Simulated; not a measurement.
**YHg: do energies and stresses tell the same story?**

All numbers below come from DFT r2SCAN, scalar-relativistic, plane waves, PAW.

Settings: cutoff 500 eV, Γ-centred mesh 12×12×12 on the computed 2-atom cell, Gaussian smearing of 0.10 eV; no spin polarisation.

Relaxed cell: Pm-3m, a = 3.705 Å, b = 3.705 Å, c = 3.705 Å, α = 90.00°, β = 90.00°, γ = 90.00°, 2 atoms in the primitive cell. Whether it is the stable form of this composition wasn't checked.

Energies at zero smearing and pressures from the stress tensor, at volumes with shape and atoms relaxed:
| V (Å³/atom) | E − E(first) (meV/atom) | P (GPa) |
| --- | --- | --- |
| 22.370 | 0.00 | 12.48 |
| 23.133 | -50.00 | 8.55 |
| 23.896 | -82.65 | 5.21 |
| 24.658 | -100.53 | 2.37 |
| 25.421 | -105.90 | -0.03 |
| 26.184 | -100.71 | -2.05 |
| 26.946 | -86.64 | -3.76 |
| 27.963 | -56.47 | -5.62 |

Task: Check P = −dE/dV between neighbouring volumes, and get the bulk modulus from the pressures alone.

Result: With 1 eV/Å³ = 160.2 GPa:
| middle V (Å³/atom) | −ΔE/ΔV (GPa) | mean P (GPa) |
| --- | --- | --- |
| 22.752 | 10.505 | 10.517 |
| 23.514 | 6.858 | 6.881 |
| 24.277 | 3.756 | 3.789 |
| 25.040 | 1.128 | 1.170 |
| 25.802 | -1.089 | -1.042 |
| 26.565 | -2.956 | -2.908 |
| 27.455 | -4.754 | -4.692 |

The two differ by 0.06 GPa at most. The mean of two end pressures misses the average over a step by about ΔV² P″/12, up to 0.05 GPa here; with that taken off 0.04 GPa remains. The stress is the derivative of the free energy, not of the energy at zero smearing, and with free energies 0.00 GPa remains. Around V = 25.421 Å³/atom, the two neighbours give B = −V ΔP/ΔV = 25.421 × 4.42 / 1.525 = 73.7 GPa, against B0 = 73.7 GPa from the Birch–Murnaghan fit of the energies.

Spin–orbit coupling is left out, which can shift energies with elements as heavy as these.

Wall times with 2 atoms in the input, where recorded: r2SCAN single point (8 runs), 10 to 42 s each; r2SCAN cell relaxation, 46 s. They ran on one thread of Arm Neoverse V1. Launch command: `dft run input.yaml --threads 1 --pin off --max-ram 2560MiB --backend cpu --events-out ev --progress --plain --runs-dir out`. The times give a sense of scale, and aren't a controlled comparison. The hosts were shared with other jobs. The program was a development build.
